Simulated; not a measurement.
All numbers below come from DFT PBE, scalar-relativistic, plane waves, PAW. All cells share a 420 eV cutoff and Γ-centred k meshes spaced at most 0.3 Å⁻¹ (0.19 for metals, 2π included).

All energies are static (0 K, no zero-point motion). Only the structures computed here compete, so a lower one can exist. For metals, differences of a few meV/atom aren't resolved. Weakly bound directions are ill-defined at this level, which has no dispersion term (YCl R-3m). No run is spin-polarised.

8 distinct structures were compared, and 3 of them are shown here.

Problem. Which of these relaxed structures of YCl is the lowest in energy?
A.

```cif
data_structure
_symmetry_space_group_name_H-M 'P6_3/mmc'
_symmetry_Int_Tables_number 194
_cell_length_a 3.4592
_cell_length_b 3.4592
_cell_length_c 8.6605
_cell_angle_alpha 90.000
_cell_angle_beta 90.000
_cell_angle_gamma 120.000
_cell_volume 89.75
loop_
_atom_site_label
_atom_site_type_symbol
_atom_site_symmetry_multiplicity
_atom_site_Wyckoff_symbol
_atom_site_fract_x
_atom_site_fract_y
_atom_site_fract_z
_atom_site_occupancy
Y1 Y 2 a 0.00000 0.00000 0.00000 1
Cl1 Cl 2 c 0.33333 0.66667 0.25000 1
```

B.

```cif
data_structure
_symmetry_space_group_name_H-M 'R-3m:H'
_symmetry_Int_Tables_number 166
_cell_length_a 3.7430
_cell_length_b 3.7430
_cell_length_c 30.6274
_cell_angle_alpha 90.000
_cell_angle_beta 90.000
_cell_angle_gamma 120.000
_cell_volume 371.60
loop_
_atom_site_label
_atom_site_type_symbol
_atom_site_symmetry_multiplicity
_atom_site_Wyckoff_symbol
_atom_site_fract_x
_atom_site_fract_y
_atom_site_fract_z
_atom_site_occupancy
Y1 Y 6 c 0.00000 0.00000 0.21315 1
Cl1 Cl 6 c 0.33333 0.66667 0.06303 1
```

C.

```cif
data_structure
_symmetry_space_group_name_H-M 'F-43m'
_symmetry_Int_Tables_number 216
_cell_length_a 6.2218
_cell_length_b 6.2218
_cell_length_c 6.2218
_cell_angle_alpha 90.000
_cell_angle_beta 90.000
_cell_angle_gamma 90.000
_cell_volume 240.86
loop_
_atom_site_label
_atom_site_type_symbol
_atom_site_symmetry_multiplicity
_atom_site_Wyckoff_symbol
_atom_site_fract_x
_atom_site_fract_y
_atom_site_fract_z
_atom_site_occupancy
Y1 Y 4 a 0.00000 0.00000 0.00000 1
Cl1 Cl 4 d 0.25000 0.25000 0.75000 1
```

Solution. B. The R-3m (No. 166) one; the nearest of the others lies 169 meV/atom higher.

Wall-clock times, where recorded: PBE relaxation (2 atoms), 20 s; PBE cell relaxation (9 runs, 2 to 8 atoms), 13 s to 11 min each. They ran on one thread of various Arm Neoverse and Intel Xeon processors (where recorded). Launch command of the longest: `dft run input.yaml --threads 1 --pin off --max-ram 2560MiB --backend cpu --events-out ev --progress --plain --runs-dir out`. This isn't a like-for-like benchmark. Some hosts were shared with other jobs. The program was a development build.
